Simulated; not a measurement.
K2CaC2O6: pressure and gap against volume

A database entry relaxed whole under r2SCAN (R-3m):

```
K Ca C O
1.0
     2.69009    1.55312    6.00096
    -2.69009    1.55312    6.00096
     0.00000   -3.10625    6.00096
K Ca C O
2 1 2 6
Cartesian
  0.0000 0.0000 3.7573
  0.0000 0.0000 14.2455
  0.0000 0.0000 0.0000
  0.0000 0.0000 10.5764
  0.0000 0.0000 7.4265
  1.1155 -0.6440 10.5684
  0.0000 1.2880 10.5684
  -1.1155 -0.6440 10.5684
  -1.1155 0.6440 7.4345
  1.1155 0.6440 7.4345
  0.0000 -1.2880 7.4345
```

The cell was scaled uniformly, its shape held, and the atoms relaxed at each volume with plane-wave PAW DFT (r2SCAN, 500 eV, 6×6×6 Γ-centred mesh, fermi-dirac occupations of width 0.020 eV; no spin, no spin-orbit coupling). One row is withheld.

```tsv
volume (Å³/atom)	energy over the lowest (meV/atom)	pressure (GPa)	gap over mesh and path (eV)
12.855	10.4	4.34	5.229
13.129	4.4	2.71	5.201
13.402	1.1	1.27	5.172
13.676	0.0	0.01	5.136
13.949	0.9	-1.07	5.092
14.223	?	?	?
14.496	7.7	-2.78	4.946
```

Question: Fit the pressures of the other rows to the third-order Birch-Murnaghan form.

Answer: With f = [(V₀/V)^(2/3) − 1]/2 and P = 3B₀f(1 + 2f)^(5/2)[1 + 3(B₀′ − 4)f/2], least squares gives V₀ = 13.68 Å³ an atom, B₀ = 57.6 GPa and B₀′ = 6.2; the rows miss the fit by 0.01 GPa. The slope of the energies differs from these pressures by less than 0.05 GPa.

Question: How does the gap move with volume?

Answer: It runs from 5.23 eV at the smallest volume to 4.95 eV at the largest, not along one parabola, so no one slope is given.

Question: What does the withheld row hold?

Answer: The fit gives -1.99 GPa at 14.223 Å³; the run gave -2.00 GPa and 3.6 meV an atom. Its gap is 5.028 eV.

Caveats: the shape of the cell was held, so B₀ is an upper bound where the axes differ in stiffness; 0 K, fixed nuclei; the symmetry was kept, and this need not be the phase that is stable at 0 K; one mesh for all volumes; r2SCAN gaps lie as a rule under measured ones; pressure is positive in compression.

Cost: 8 timed runs behind this (inputs of 11 atoms) took 24 to 62 s of wall time each (median 48 s), on 4 threads of Intel Xeon Platinum 8488C (Sapphire Rapids). Launch command: `dft run input.yaml --threads 4 --pin off --max-ram 10240MiB --backend cpu --events-out ev --progress --plain --runs-dir out`. The hosts were shared, and the program was a development build.
